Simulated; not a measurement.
# MgZn3: what symmetry allows forces and stress to be

```yaml
crystal:
  lattice:
    - [3.81680, -0.03966, -0.03966]
    - [-0.03966, 3.81680, -0.03966]
    - [-0.03966, -0.03966, 3.81680]
  atoms:
    - { symbol: Mg, position: [0.03433, 0.03433, 0.03433] }
    - { symbol: Zn, position: [0.43924, 0.50697, 0.01946] }
    - { symbol: Zn, position: [0.50697, 0.01946, 0.43924] }
    - { symbol: Zn, position: [0.01946, 0.43924, 0.50697] }
```

Method: DFT PBE, scalar-relativistic, plane waves, PAW.

Cutoff 420 eV; k points 9×9×9 on the computed 4-atom cell (Γ-centred); Gaussian smearing, width 0.10 eV; no spin polarisation.

This distorted cell has space group R3, with 3 operations.

Problem. Without a calculation: in which directions can each atom feel a force?

Solution. A force must be left unchanged by every operation that keeps its atom in place, so it lies in the space that those operations leave fixed. Atoms that the group maps onto each other feel forces of one size.
| atom | site symmetry | operations at the site | equivalent to atom | allowed force (Cartesian) |
| --- | --- | --- | --- | --- |
| Mg1 | 3. | 3 | 1 | along (0.58, 0.58, 0.58) |
| Zn2 | 1 | 1 | 2 | any direction |
| Zn3 | 1 | 1 | 2 | any direction |
| Zn4 | 1 | 1 | 2 | any direction |

That leaves 4 independent force components of 12, tied by 1 condition that the forces sum to zero, so 3 remain. A relaxation in this cell that keeps the symmetry moves the atoms in these directions alone.

Problem. And the stress tensor?

Solution. It must be invariant under the point group, which leaves 2 independent components: xx = yy, xx = zz, yy = zz, yz = xz, yz = xy, xz = xy.

Problem. Do the computed values obey this?

Solution. Yes. Forces (eV/Å):
```
Mg1 -2.258 -2.258 -2.258
Zn2  2.082  0.970 -0.794
Zn3  0.970 -0.794  2.082
Zn4 -0.794  2.082  0.970
```

Stress (GPa, compression positive, xx yy zz yz xz xy): 23.71 23.71 23.71 2.17 2.17 2.17. The program imposes the same operations on density, forces and stress, so this confirms the analysis and is no independent test of the calculation.

Time and hardware: the PBE single point behind this (4 atoms in its input) took 20 s on one thread (processor not recorded). The program was a development build.
